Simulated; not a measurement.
# Debugging a calculation of InGaP2

Intended: InGaP2, r2SCAN, plane waves and PAW. The input:

```yaml
crystal:
  lattice:
    - [3.8311789158, 2.2119321783, 12.5370958538]
    - [-3.8311789158, 2.2119321783, 12.5370958538]
    - [0.0, -4.4238643567, 12.5370958537]
  atoms:
    - { symbol: In, position: [0.500247, 0.500247, 0.500247] }
    - { symbol: Ga, position: [0.000219, 0.000219, 0.000219] }
    - { symbol: P, position: [0.119575, 0.119575, 0.119575] }
    - { symbol: P, position: [0.629958, 0.629958, 0.629958] }
basis:
  ecutwfc: 500
kpoints:
  mp_grid: { grid: [3, 3, 3] }
hamiltonian:
  xc: r2scan
scf:
  occupations: { method: gaussian, width: 0.1 }
  max_iter: 72
output:
  forces: true
  stress: true
  eigenvalues: true
```

Command:

```bash
dft run input.yaml --threads 1 --pin off --max-ram 2560MiB --backend cpu --events-out ev --progress --plain --runs-dir out
```

The program printed (HF is the Harris–Foulkes energy, dr2 the density residual in eV):

```text
Crystal: 4 atoms, lattice volume = 637.459 Å³
Basis set: ecut = 500 eV, 16053 PW (Γ), FFT grids on a1−a3, a2−a3, a3, exchange–correlation on 240×240×400 points (64 copies of the dense FFT grid, shifted against one another)
Bands: 22, of which v1, the nominal top of the filled ones, is band 18 counted from 1 (17 counted from 0)
Symmetry: 6 space group operations
Space group: R3m (ITA 160), of the structure as read, at distance tolerance 8.6e-5 Å
k-points: 6 of 27 (time reversal used)
PAW frozen core: In, regenerated for the run's functional (the file was generated under x = pbe(κ = 0.804, μ = 0.2195), c = pbe(β = 0.0667))
PAW frozen core: Ga, regenerated for the run's functional (the file was generated under x = pbe(κ = 0.804, μ = 0.2195), c = pbe(β = 0.0667))
PAW frozen core: P, regenerated for the run's functional (the file was generated under x = pbe(κ = 0.804, μ = 0.2195), c = pbe(β = 0.0667))
Initial density: superposition of atomic densities, corrected by the library's trained network
SCF iter   1: HF=-10908.611354 eV  Δρ=2.53e-2  dr2=3.40e1  dr2_τ=1.28e-1
SCF iter   2: HF=-10934.059118 eV  Δρ=4.68e-2  dr2=1.27e2  dr2_τ=7.19e-1  recentre
SCF iter   3: HF=-10911.074227 eV  Δρ=3.30e-2  dr2=5.12e1  dr2_τ=2.64e-1
SCF iter   4: HF=-10910.217397 eV  Δρ=2.91e-2  dr2=4.19e1  dr2_τ=8.42e-2
   ...
SCF iter  21: HF=-10907.249122 eV  Δρ=6.43e-6  dr2=1.67e-6  dr2_τ=5.73e-9
SCF iter  22: HF=-10907.249122 eV  Δρ=2.94e-6  dr2=1.16e-7  dr2_τ=1.56e-9
SCF iter  23: F=-10907.249122 eV  HF=-10907.249122 eV  Δρ=1.01e-6  dr2=4.39e-8  dr2_τ=2.24e-10
SCF 1 converged in 23 iterations: F = -10907.249122 eV  dr2 = 4.39e-8
SCF converged after 23 iterations
Free energy (F): -10907.249122 eV
E sigma→0 (E₀):  -10907.144330 eV
Entropy (-TS):   -0.209585 eV (-52.396 meV/atom)
Fermi energy:    -2.613391 eV
--- Forces (eV/Å), atoms counted from 1 ---
  atom   1  In     0.00000000     0.00000000    -0.09170953
  atom   2  Ga    -0.00000000    -0.00000000     0.12662305
  atom   3  P      0.00000000     0.00000000    -0.03010996
  atom   4  P      0.00000000     0.00000000    -0.00479172
--- Stress (GPa, compression-positive) ---
       -0.970944      -0.000000       0.000000
       -0.000000      -0.970944       0.000000
        0.000000       0.000000      -1.030466
  P = ⅓ Tr σ = -0.9908 GPa (-9.908 kbar)
```

Problem. What is the cause?
A. Lattice vectors in bohr read as angstrom
B. Starting moments without spin polarisation
C. A Hubbard U on a shell that the atom lacks
D. A key that the program doesn't know
E. A smearing that washes the moments out

Solution. A. Every length is 1.89 times too long, so the atoms are nearly free. The cure is the vectors in angstrom.

Fix (which also takes the mesh and smearing and iteration limit of the reference run):

```diff
 crystal:
   lattice:
-    - [3.8311789158, 2.2119321783, 12.5370958538]
-    - [-3.8311789158, 2.2119321783, 12.5370958538]
-    - [0.0, -4.4238643567, 12.5370958537]
+    - [2.0273717651, 1.1705036343, 6.6343427726]
+    - [-2.0273717651, 1.1705036343, 6.6343427726]
+    - [0.0, -2.3410072687, 6.6343427726]
 kpoints:
-  mp_grid: { grid: [3, 3, 3] }
+  mp_grid: { grid: [12, 12, 12] }
 scf:
-  occupations: { method: gaussian, width: 0.1 }
-  max_iter: 72
+  occupations: { method: gaussian, width: 0.02 }
```

The mended run converges, with a largest force of 0.049 eV/Å, a pressure of -1.94 GPa. The faulty run's energy lay 3.72 eV per atom higher.

Time of the mended run: 91 s on 1 thread of Oxide Virtual Turin-like Processor (Zen 5) (shared host), peak memory 0.84 GiB.